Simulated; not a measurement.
**Relaxing VN2**

Computed with DFT PBE, scalar-relativistic, plane waves, PAW.

The start is a database structure of VN2, space group I4/mcm (No. 140).

The final relaxation ran on this input, with the default PAW datasets:

```yaml
crystal:
  lattice:
    - [-2.15075, 2.15075, 2.49135]
    - [2.15075, -2.15075, 2.49135]
    - [2.15075, 2.15075, -2.49135]
  atoms:
    - { symbol: V, position: [0.25, 0.25, 0.0] }
    - { symbol: V, position: [0.75, 0.75, 0.0] }
    - { symbol: "N", position: [0.1151, 0.6151, 0.7302] }
    - { symbol: "N", position: [0.6151, 0.8849, 0.5] }
    - { symbol: "N", position: [0.8849, 0.3849, 0.2698] }
    - { symbol: "N", position: [0.3849, 0.1151, 0.5] }
basis:
  ecutwfc: 420
kpoints:
  mp_grid: { grid: [12, 12, 12] }
hamiltonian:
  xc: pbe
scf:
  occupations: { method: gaussian, width: 0.1 }
output:
  forces: true
  stress: true
  eigenvalues: true
relax:
  adjacent_minimum: "off"
  f_tol: 0.01
  max_steps: 80
  cell: { stress_tol: 0.05 }
```

Launched as:

```bash
dft run input.yaml --threads 1 --pin off --max-ram 2560MiB --backend cpu --events-out ev --progress --plain --runs-dir out
```

It took 100 s on 1 thread of Intel(R) Xeon(R) Platinum 8259CL CPU @ 2.50GHz (Skylake/Cascade Lake) (shared host), peak memory 0.53 GiB.

End of the output:

```
SCF converged after 7 iterations
Free energy (F): -7362.716161 eV
Harris-Foulkes:  -7362.716161 eV  (|F-HF|=0.00e0)
Internal energy: -7362.703530 eV  (E = F + TS)
E sigma→0 (E₀):  -7362.709845 eV
Entropy (-TS):   -0.012631 eV (-2.105 meV/atom)
Fermi energy:    17.347495 eV
--- Per-component energies (eV) ---
  E_band       = -183.070995
  E_kinetic    = 1200.788703
  E_local      = -2206.369290  (includes V_loc(G=0)·N_el)
  E_nonlocal   = 87.111336
  E_hartree    = 920.931401
  E_xc         = -503.058736
  E_vxc        = -639.092580  (∫ρ·V_xc dr)
  E_paw        = -2731.526333  (= ΣΔE_a)
  E_vpaw       = -467.372796  (= ΣTr[D̂ρ^β])
  E_aug_tail   = 0.000830  (compensation charges beyond the density's cutoff)
  E_ewald      = -4130.581440
  E_smearing   = -0.012631  (= −TS)
  E_closure    =  0.000000  (closes the sum)
  Σ components = -7362.716161   (vs F -7362.716161, Δ=0.00e0)
--- Forces (eV/Å), atoms counted from 1 ---
  atom   1  V      0.00000000     0.00000000     0.00000000
  atom   2  V      0.00000000     0.00000000     0.00000000
  atom   3  N     -0.00000827    -0.00000827     0.00000000
  atom   4  N      0.00000827    -0.00000827     0.00000000
  atom   5  N      0.00000827     0.00000827     0.00000000
  atom   6  N     -0.00000827     0.00000827     0.00000000
  max |Σ_I F_I| component: 1.35e-16 eV/Å
--- Stress (GPa, compression-positive) ---
       -0.001628       0.000000       0.000000
        0.000000      -0.001628       0.000000
        0.000000       0.000000       0.001957
  P = ⅓ Tr σ = -0.0004 GPa (-0.004 kbar)
--- Relaxed structure (6 steps of the walk, 6 accepted, 2 SCFs on fresh bases) ---
  F+E_penalty+E_count = -7362.71616098 eV   max|allowed force component| = 8.271e-6 eV/Å   (the final SCF, on the basis selected at the relaxed cell)
  cell:  # Å, volume = 46.0769 Å³
    - [-2.153351, 2.153351, 2.484238]
    - [2.153351, -2.153351, 2.484238]
    - [2.153351, 2.153351, -2.484238]
  atoms:
    - { symbol: V, position: [0.250000, 0.250000, 0.000000] }
    - { symbol: V, position: [0.750000, 0.750000, 0.000000] }
    - { symbol: N, position: [0.113573, 0.613573, 0.727146] }
    - { symbol: N, position: [0.613573, 0.886427, 0.500000] }
    - { symbol: N, position: [0.886427, 0.386427, 0.272854] }
    - { symbol: N, position: [0.386427, 0.113573, 0.500000] }
```

Absolute energies hang on the potentials; compare differences alone.

The result has space group I4/mcm (No. 140). V has 8 N at 2.13 Å and 2 V at 2.48 Å; around N lie 1 N at 1.38 Å.

Against the elements it lies at -0.31 eV/atom. The zero of energy is the elements' standard structures at the same level (N₂ as a molecule); no fitted shifts are applied.

The k mesh leaves about 4 meV/atom of noise in metals.

A structure relaxed within its symmetry needn't be a true minimum.